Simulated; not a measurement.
**LiCuS₂: all-electron results**

```
Li Cu S
1.0
     3.86608   -1.71055    0.00000
     3.86608    1.71055    0.00000
    -2.80107    0.00000    5.37265
Li Cu S
1 1 2
Direct
  0.50000 0.50000 0.50000
  0.50000 0.50000 0.00000
  0.87316 0.87316 0.73433
  0.12684 0.12684 0.26566
```

Atom numbers follow the list: Li1, Cu2, S3, S4.

Conventional cell: a = 7.732 Å, b = 3.421 Å, c = 6.059 Å, α = 90.00°, β = 117.54°, γ = 90.00°. Li (atom 1) has 6 S at 2.56 to 2.68 Å as nearest neighbours. Cu (atom 2) has 4 S at 2.24 Å as nearest neighbours. S (atom 3) has 2 Cu at 2.24 Å and 1 Li at 2.56 Å as nearest neighbours.

The cell is the one relaxed in the Materials Project (mp-753722), not relaxed further here; entries there can be hypothetical.

Methods: DFT, PBEsol, all-electron LAPW, scalar-relativistic; DFT, PBEsol, PAW with the program's default frozen-core files, scalar-relativistic.

For LAPW: a Γ-centred 13×13×8 k mesh, Fermi–Dirac smearing of 0.03 eV, basis error target 1 meV/atom, no spin polarisation. PAW takes a cutoff of 420 eV at this cell (files made with PBE, cores remade for this functional). The runs share mesh, smearing and spin set-up. Values come from LAPW unless marked.

* Pressure at this cell: -3.61 GPa
* Largest force: 0.00621 Ha/bohr on S4
* Stress xx, yy, zz (compression positive): -1.44, -4.85, -4.54 GPa
* Band gap: none: bands cross the Fermi level, a metal
* Löwdin charges (with 0.26 e of the cell spilling out of the atomic basis, so their sizes and signs hang on that basis): Li1 0.63, Cu2 0.80, S3 -0.59 e
* Volume per atom: 17.77 Å³

**Question.** Predict this quantity. Density of states at the Fermi level (0.2 eV bin).

**Answer.** 0.73 states/eV per cell.

**Question.** Predict this quantity. Bader charges (from the PAW run).

**Answer.** Li1 +0.88, Cu2 +0.55, S3 -0.72 e.

Cost: of two timed runs behind this (inputs of 4 atoms), the shorter took 64 s of wall time and the longer 4.4 min, on one thread of Arm Neoverse V2. Launch command: `dft run input.yaml --threads 1 --pin off --max-ram 4096MiB --backend cpu --events-out ev --progress --plain --runs-dir out`. The hosts were shared, and the program was a development build.
